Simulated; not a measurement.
## MnAu: what changed settings do

All trials start from this input:

```yaml
crystal:
  lattice:
    - [3.188725, 0.0, 0.0]
    - [0.0, 3.188725, 0.0]
    - [0.0, 0.0, 3.309863]
  atoms:
    - { symbol: Mn, position: [0.5, 0.5, 0.5], spin: 4.0 }
    - { symbol: Au, position: [0.0, 0.0, 0.0] }
basis:
  ecutwfc: 420
kpoints:
  mp_grid: { grid: [4, 4, 4] }
hamiltonian:
  xc: pbe
scf:
  occupations: { method: gaussian, width: 0.1 }
  lower_state_search: "off"
output:
  forces: true
  stress: true
  eigenvalues: true
  populations: true
magnetization:
  spin_polarized: true
```

Command:

```bash
dft run input.yaml --threads 1 --pin off --max-ram 1331MiB --backend cpu --events-out ev --progress --plain --runs-dir out
```

The run converges in 14 SCF iterations on 18 irreducible k-points: pressure -1.04 GPa, no gap, cell moment 4.35 μB.

These settings were drawn at random to show what each does; none of the numbers is a converged property of the crystal. Each trial's input is given as a difference from the reference's; energies are extrapolated to zero smearing where there is one, and pressure is positive in compression. Charged cells sit in a uniform background, and their pressures hang on that convention.

Trial 1:

```diff
 crystal:
   atoms:
-    - { symbol: Mn, position: [0.5, 0.5, 0.5], spin: 4.0 }
-    - { symbol: Au, position: [0.0, 0.0, 0.0] }
+    - { symbol: Mn, position: [0.5, 0.5, 0.5], spin: 4.48 }
+    - { symbol: Au, position: [0.0, 0.0, 0.0], spin: 0.16 }
 kpoints:
-  mp_grid: { grid: [4, 4, 4] }
+  mp_grid: { kspacing: 0.33 }
 hamiltonian:
-  xc: pbe
+  xc: rpbe
```

The run converges in 16 SCF iterations on 40 irreducible k-points: pressure 2.83 GPa, no gap, cell moment 4.18 μB.

Trial 2:

```diff
 crystal:
   atoms:
-    - { symbol: Mn, position: [0.5, 0.5, 0.5], spin: 4.0 }
-    - { symbol: Au, position: [0.0, 0.0, 0.0] }
+    - { symbol: Mn, position: [0.5, 0.5, 0.5], spin: 4.48 }
+    - { symbol: Au, position: [0.0, 0.0, 0.0], spin: 0.16 }
 basis:
-  ecutwfc: 420
+  ecutwfc: 210
+  precision: f64
 scf:
-  occupations: { method: gaussian, width: 0.1 }
+  occupations: { method: tetrahedron, width: 0.05 }
+  max_iter: 60
 output:
-  eigenvalues: true
+  eigenvalues: false
```

The run converges in 14 SCF iterations on 18 irreducible k-points: energy 6.27 eV per atom above the reference, pressure 6.27 GPa (unreliable at so low a cutoff), cell moment 4.09 μB. It warns that the cutoff lies under the recommended one, 420 eV for these potentials; that the smearing width isn't read; that the state wasn't tested for a lower one; that forces and stress under tetrahedra may miss the energy's slope.

Trial 3:

```diff
 crystal:
   atoms:
-    - { symbol: Mn, position: [0.5, 0.5, 0.5], spin: 4.0 }
-    - { symbol: Au, position: [0.0, 0.0, 0.0] }
+    - { symbol: Mn, position: [0.5, 0.5, 0.5], spin: 4.48 }
+    - { symbol: Au, position: [0.0, 0.0, 0.0], spin: 0.16 }
 basis:
-  ecutwfc: 420
+  ecutwfc: "30 Ry"
 kpoints:
-  mp_grid: { grid: [4, 4, 4] }
+  mp_grid: { grid: [2, 2, 2] }
 hamiltonian:
-  xc: pbe
+  xc: r2scan
 scf:
-  occupations: { method: gaussian, width: 0.1 }
+  occupations: { method: fermi_dirac, width: "100 K" }
```

The run converges in 17 SCF iterations on 6 irreducible k-points: pressure 11.32 GPa, no gap, cell moment 5.25 μB. It warns that the cutoff lies under the recommended one, 500 eV for these potentials; that the state wasn't tested for a lower one.

Trial 4 (origin moved):

```diff
 crystal:
   atoms:
-    - { symbol: Mn, position: [0.5, 0.5, 0.5], spin: 4.0 }
-    - { symbol: Au, position: [0.0, 0.0, 0.0] }
+    - { symbol: Mn, position: [1.334, 0.875, 0.812], spin: 4.48 }
+    - { symbol: Au, position: [0.834, 0.375, 0.312], spin: 0.16 }
+total_charge: 2
 kpoints:
-  mp_grid: { grid: [4, 4, 4] }
+  mp_grid: { kspacing: 0.96 }
 scf:
+  mixing: { preconditioner: kerker_dos }
+  max_iter: 64
```

The run converges in 19 SCF iterations on 6 irreducible k-points: pressure 20.12 GPa (with the neutralising background of the charged cell), no gap, cell moment 4.85 μB.

Trial 5:

```diff
 crystal:
   atoms:
-    - { symbol: Mn, position: [0.5, 0.5, 0.5], spin: 4.0 }
-    - { symbol: Au, position: [0.0, 0.0, 0.0] }
+    - { symbol: Mn, position: [0.5, 0.5, 0.5], spin: 4.48 }
+    - { symbol: Au, position: [0.0, 0.0, 0.0], spin: 0.16 }
-basis:
-  ecutwfc: 420
+basis: {}
 kpoints:
-  mp_grid: { grid: [4, 4, 4] }
+  mp_grid: { grid: [2, 2, 2] }
 hamiltonian:
+  pseudopotentials: { kind: paw, source: dft }
 scf:
-  occupations: { method: gaussian, width: 0.1 }
+  occupations: { method: cold, width: "0.01 Ry" }
```

The run converges in 15 SCF iterations on 6 irreducible k-points: at 720 eV, the cutoff that these potentials take when none is typed, pressure 12.91 GPa, no gap, cell moment 5.26 μB. It warns that the state wasn't tested for a lower one.

Trial 6 (volume scaled):

```diff
 crystal:
   lattice:
-    - [3.188725, 0.0, 0.0]
-    - [0.0, 3.188725, 0.0]
-    - [0.0, 0.0, 3.309863]
+    - [3.1543425365, 0.0, 0.0]
+    - [0.0, 3.1543425365, 0.0]
+    - [0.0, 0.0, 3.2741743646]
   atoms:
-    - { symbol: Mn, position: [0.5, 0.5, 0.5], spin: 4.0 }
-    - { symbol: Au, position: [0.0, 0.0, 0.0] }
+    - { symbol: Mn, position: [0.5, 0.5, 0.5], spin: 4.48 }
+    - { symbol: Au, position: [0.0, 0.0, 0.0], spin: 0.16 }
+total_charge: 2
 kpoints:
-  mp_grid: { grid: [4, 4, 4] }
+  mp_grid: { kspacing: 0.61 }
 hamiltonian:
-  xc: pbe
+  xc: lda
 scf:
-  occupations: { method: gaussian, width: 0.1 }
+  occupations: { method: fermi_dirac, width: "300 K" }
+  mixing: { algorithm: anderson, preconditioner: ldos }
+  initial_density: { chi_scale: 0, normalization: atom }
+  max_iter: 70
```

The run converges in 18 SCF iterations on 18 irreducible k-points: pressure 11.84 GPa (with the neutralising background of the charged cell), no gap, cell moment 4.78 μB. It warns that the state wasn't tested for a lower one.

Wall time of the runs with 2 atoms in the input: PBE single point (4 runs), 3.2 to 7.1 s each; LDA single point, 7.4 s; r2SCAN single point, 11 s; RPBE single point, 14 s. They ran on one thread (processor not recorded). The times give a sense of scale, and aren't a controlled comparison. The program was a development build.
